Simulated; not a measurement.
The system is TiS2.

```
CELL_PARAMETERS angstrom
3.41200 0.00000 0.00000
-1.70600 2.95488 0.00000
0.00000 0.00000 5.69500
ATOMIC_POSITIONS crystal
Ti 0.00000 0.00000 0.00000
S 0.66667 0.33333 0.75000
S 0.33333 0.66667 0.25000
```

| Quantity | Value |
| --- | --- |
| Program | unnamed code |
| Task | relaxation of cell and atoms |
| Functional | RPBE |
| Potentials or basis | built-in PAW |
| Cutoff | 420 eV (not typed: the program's choice for these potentials) |
| k mesh | 9 × 9 × 5 |
| Occupations | fermi-dirac, width 0.05 eV |
| Spin | no spin polarisation |

At the start: volume 19.14 Å³/atom.

Problem. Where does the relaxation end?

Solution. It ends after 18 steps and the volume is 26.59 Å³/atom (+38.9 %); space group P-3m1 (No. 164, to 0.05 Å).

Step by step:
```tsv
step	energy change (eV)	largest force (eV/Å)	volume (Å³)
1	0.0000	0.0673	57.42
2	-0.0726	0.2089	62.60
3	-0.1100	0.0226	65.29
4	-0.1277	0.0280	67.74
5	-0.1300	0.0162	69.15
6	-0.1300	0.0063	69.02
7	-0.1420	0.0065	69.02
8	-0.1494	0.0003	70.91
9	-0.1558	0.0332	73.71
10	-0.1574	0.0041	75.41
11	-0.1575	0.0115	76.31
12	-0.1575	0.0052	76.28
13	-0.1593	0.0053	76.28
14	-0.1597	0.0012	77.09
15	-0.1601	0.0141	79.06
16	-0.1601	0.0031	79.57
17	-0.1601	0.0004	79.76
18	-0.1603	0.0003	79.76
```

Final structure:
```yaml
crystal:
  lattice:
    - [3.45677, 0.00000, 0.00000]
    - [-1.72839, 2.99365, 0.00000]
    - [0.00000, 0.00000, 7.70783]
  atoms:
    - { symbol: Ti, position: [0.00000, 0.00000, 0.00000] }
    - { symbol: S, position: [0.66667, 0.33333, 0.81594] }
    - { symbol: S, position: [0.33333, 0.66667, 0.18406] }
```

Caveat: the volume moved by over 15 %; the plane-wave basis is chosen anew once the cell has moved, so the energies of steps on either side of that aren't comparable; this functional lacks dispersion, which binds the layers, so the pressure and a relaxed spacing across them are unreliable, and here the layers came unbound; the volume moved by +39 % from the deposited cell, more than functionals usually miss; the PAW data sets come from PBE, with cores solved anew for the run's functional, which leaves a small shift of forces and pressure.

Cost: the RPBE cell relaxation behind this (3 atoms in its input) took 10 s (wall time) on 2 threads of AMD EPYC 9R45 (Zen 5), with a peak memory of 0.47 GiB. Command: `dft run input.yaml --threads 2 --pin off --max-ram 5632MiB --backend cpu --events-out ev --progress --plain --runs-dir out`. The host was shared with other jobs. The program was a development build.
